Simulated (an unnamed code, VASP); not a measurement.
## InAs: VASP beside the unnamed code

```
In As
1.0
     0.00000    3.01800    3.01800
     3.01800    0.00000    3.01800
     3.01800    3.01800    0.00000
In As
1 1
Direct
  0.00643 0.99527 0.99591
  0.75925 0.74706 0.74719
```

Change from the starting cell: atoms moved at random, drawn with an rms of 0.05 Å.

Alike in both runs: task single point; functional PBE; k mesh 8 × 8 × 8; occupations fermi-dirac, width 0.05 eV; no spin polarisation.

|  | VASP | unnamed code |
| --- | --- | --- |
| version | VASP 6.6.1 | unnamed code |
| potentials or method | VASP PAW PBE potentials, release 64 (In_d, As) | unnamed-code PAW soft_1 |
| plane-wave cutoff (eV) | 520 | 420 |
| valence electrons in the cell | 18 | 28 |

VASP gave:

* gap on the k mesh at the Fermi level (eV): none
* pressure (GPa): 4.4
* largest component of the traceless stress (GPa): 0.38
* rms of the force components (eV/Å): 0.099

Question: Which values does the unnamed code return?

Answer: gap on the k mesh at the Fermi level (eV): none; pressure (GPa): 4.3; largest component of the traceless stress (GPa): 0.38; rms of the force components (eV/Å): 0.099.

Atom by atom the forces differ by 0.000 eV/Å (rms over components). A gap of «none» marks a metal or a gap that the smearing closes. The functional is the same, so the differences come from potentials, cutoffs and numerics. The two sets of potentials don't hold the same shells in valence.

Cost of the runs:

|  | VASP | unnamed code |
| --- | --- | --- |
| wall time | not given | 12 s |
| run on | 1 core | 1 thread |
| processor | AMD EPYC 7R43 (Zen 3) | Intel Xeon at 2.3 GHz |
| launch command | `mpirun -np 1 vasp_std > vasp.out` | `dft run input.yaml --threads 1 --pin off --max-ram 3584MiB --backend cpu --events-out ev --progress --plain --runs-dir out` |

Each time is that of a single run on a host shared with other jobs, which can slow it. A time includes anything else that the run computed. The unnamed code was a development build.
